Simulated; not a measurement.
## Density of states of FeAgO2

```cif
data_structure
_symmetry_space_group_name_H-M 'R-3m:H'
_symmetry_Int_Tables_number 166
_cell_length_a 3.0391
_cell_length_b 3.0391
_cell_length_c 18.5900
_cell_angle_alpha 90.000
_cell_angle_beta 90.000
_cell_angle_gamma 120.000
_cell_volume 148.70
loop_
_atom_site_label
_atom_site_type_symbol
_atom_site_symmetry_multiplicity
_atom_site_Wyckoff_symbol
_atom_site_fract_x
_atom_site_fract_y
_atom_site_fract_z
_atom_site_occupancy
Fe1 Fe 3 b 0.66667 0.33333 0.83333 1
Ag1 Ag 3 a 0.00000 0.00000 0.00000 1
O1 O 6 c 0.33333 0.66667 0.77787 1
```

The runs use the primitive cell with vectors (1.520, 0.877, 6.197), (-1.520, 0.877, 6.197), (0.000, -1.755, 6.197) Å, to which the k mesh refers.

The cell is COD entry 4331398, as deposited and not checked against the literature; nothing was relaxed.

Semilocal functionals without U often leave such compounds metallic or with too small a gap, and the real magnetic order may differ.

The magnetic state is the one reached from the start moments; no search over orders was made, so it needn't be the ground state.

Level of theory: DFT, PBE, all-electron LAPW, scalar-relativistic.

Settings: a Γ-centred 13×13×13 k mesh, Fermi–Dirac smearing of 0.05 eV, basis error target 1 meV/atom, spin-polarised from start moments Fe1 3 μB, ending with a cell moment of 4.69 μB.

**Question.** Which of the resolved shells contributes most within 0.3 eV of the Fermi level?

**Answer.** Fe 3d, with 65 % of all states there; O 2p follows with 27 %.

**Question.** Where is the centre of the filled Ag 4d states between -14 eV and the top of the filled states?

**Answer.** -3.83 eV from the Fermi level.

**Question.** Tabulate the density of states.

**Answer.** States per eV and cell, averaged over 0.4 eV, from -7.8 to 6.8 eV, with energies (bin centres) from the Fermi level; empty bins are left out. The partial columns, the largest 5 alone, are projections on Löwdin-orthogonalised atomic shells (those that the program's projection atoms carry: the occupied ones and, for some elements, an empty d or f shell; other empty shells have no column), summed over atoms of an element and both spins. Weights on diffuse s and p shells depend on that basis and aren't pure angular character.
```
E (eV)  spin-up  spin-down  O 2p  Ag 4d  Fe 3d  Ag 5s  Fe 4s
  -7.7     0.18       0.00  0.10   0.03   0.04   0.01   0.01
  -7.3     1.22       0.04  0.69   0.17   0.29   0.03   0.06
  -6.9     1.44       0.36  1.04   0.28   0.36   0.04   0.06
  -6.5     2.13       1.57  2.11   0.63   0.74   0.05   0.11
  -6.1     2.43       1.19  1.83   0.47   1.20   0.03   0.06
  -5.7     1.87       1.34  1.81   0.50   0.74   0.02   0.09
  -5.3     1.77       1.62  1.64   0.87   0.65   0.12   0.05
  -4.9     2.36       2.77  1.69   2.43   0.66   0.24   0.04
  -4.5     3.05       3.33  1.91   3.18   1.08   0.14   0.02
  -4.1     2.41       2.44  1.20   2.43   1.11   0.06   0.01
  -3.7     4.88       2.74  1.52   3.54   2.38   0.10   0.02
  -3.3     3.77       2.37  1.40   3.17   1.32   0.12   0.06
  -2.9     3.24       2.79  1.92   2.90   0.98   0.09   0.05
  -2.5     1.74       2.32  2.03   1.29   0.57   0.09   0.01
  -2.1     1.25       0.96  1.12   0.64   0.29   0.11   0.01
  -1.7     1.04       0.57  0.60   0.60   0.25   0.11   0.00
  -1.3     0.53       0.95  0.44   0.60   0.29   0.11   0.00
  -0.9     1.15       0.12  0.57   0.15   0.44   0.06   0.00
  -0.5     1.64       0.00  0.83   0.15   0.55   0.06   0.00
  -0.1     1.85       0.82  1.11   0.16   1.30   0.05   0.01
   0.3     0.04       2.75  0.23   0.05   2.38   0.08   0.01
   0.7     0.00       3.93  0.32   0.03   3.48   0.06   0.01
   1.1     0.01       0.20  0.02   0.01   0.12   0.03   0.00
   1.5     0.08       0.78  0.14   0.05   0.44   0.12   0.01
   1.9     0.19       1.49  0.36   0.08   0.88   0.18   0.02
   2.3     0.52       2.27  0.80   0.10   1.46   0.23   0.02
   2.7     0.98       0.79  0.48   0.13   0.36   0.39   0.01
   3.1     0.31       0.83  0.25   0.07   0.16   0.24   0.01
   3.5     0.17       0.77  0.21   0.05   0.13   0.21   0.00
   3.9     0.11       0.18  0.03   0.01   0.01   0.05   0.00
   4.3     0.10       0.10  0.01   0.00   0.00   0.02   0.01
   4.7     0.10       0.09  0.01   0.00   0.00   0.01   0.03
   5.1     0.06       0.06  0.01   0.00   0.00   0.00   0.05
   5.5     0.10       0.06  0.02   0.00   0.00   0.00   0.06
   5.9     0.16       0.09  0.02   0.00   0.00   0.03   0.07
   6.3     0.45       0.25  0.04   0.01   0.00   0.21   0.09
   6.7     0.46       0.51  0.06   0.01   0.01   0.30   0.12
```

Cost: the run behind this (4 atoms in its input) took 11 min on one thread of Arm Neoverse V2, with a peak memory of 2.6 GiB. Launch command: `dft run input.yaml --threads 1 --pin off --max-ram 6144MiB --backend cpu --events-out ev --progress --plain --runs-dir out`. The host was shared, so the time is rough. The program was a development build.
